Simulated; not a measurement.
**ZrO2 under changes of volume**

One of the cells (10.990 Å³/atom); the others are scaled copies at fixed shape and fractional positions:

```xyz
3
Lattice="0.0000 2.5451 2.5451 2.5451 0.0000 2.5451 2.5451 2.5451 0.0000" Properties=species:S:1:pos:R:3 pbc="T T T"
Zr    0.0000    0.0000    0.0000
O     3.8176    3.8176    3.8176
O     1.2725    1.2725    1.2725
```

Measurements of this composition are mostly on another form, of space group No. 14.

```yaml
Program: an electronic-structure code
Functional: r2SCAN
Potentials_or_basis: all-electron LAPW, scalar-relativistic
Cutoff: 290 eV (chosen from the basis error)
Basis_error_allowed: 0.002 eV/atom
k_mesh: 9 × 9 × 9
Occupations: fermi-dirac, width 0.05 eV
Spin: no spin polarisation
```

| volume (Å³/atom) | energy over the lowest point (meV/atom) | pressure (GPa) | gap on the mesh (eV) |
| --- | --- | --- | --- |
| 10.331 | ? | ? | ? |
| 10.551 | 14.40 | 11.1 | 4.06 |
| 10.770 | 3.30 | 5.1 | 4.00 |
| 10.990 | 0.00 | -0.2 | 3.93 |
| 11.210 | 3.74 | -5.1 | 3.87 |
| 11.430 | 13.82 | -9.5 | 3.81 |
| 11.650 | 29.61 | -13.5 | 3.75 |

**Question.** What does the run at 10.331 Å³/atom give?

**Answer.** Energy over the lowest point 34.13 meV/atom; pressure 17.8 GPa; gap on the mesh 4.13 eV.

Worked out: A Birch-Murnaghan fit of order 3 (a polynomial in V^(-2/3)) to the other rows has its minimum at 10.98 Å³/atom with B0 = V·E''(V) = 257 GPa and B' = 4.3. It gives 34.26 meV/atom at 10.331 Å³/atom, against the run's 34.13, and -dE/dV = 17.9 GPa, against 17.8. A straight line through the other rows of the gap, of slope -3.14 eV per unit of ln V, extrapolates to 4.13 eV, against the run's 4.13.

Energies are extrapolated to zero smearing.

Caveats: an odd mesh through Γ misses points on the zone boundary, where band edges often lie. Spin-orbit coupling on Zr is left out.

The runs don't all hold the same shells in valence.

Timing: 7 timed runs behind this (r2SCAN single point; inputs of 3 atoms) took 8 to 8.3 s of wall time each (median 8 s), on 2 threads of Arm Neoverse V1. Launch command: `dft run input.yaml --threads 2 --pin off --max-ram 6144MiB --backend cpu --events-out ev --progress --plain --runs-dir out`. The hosts were shared, so the times are rough. The program was a development build.
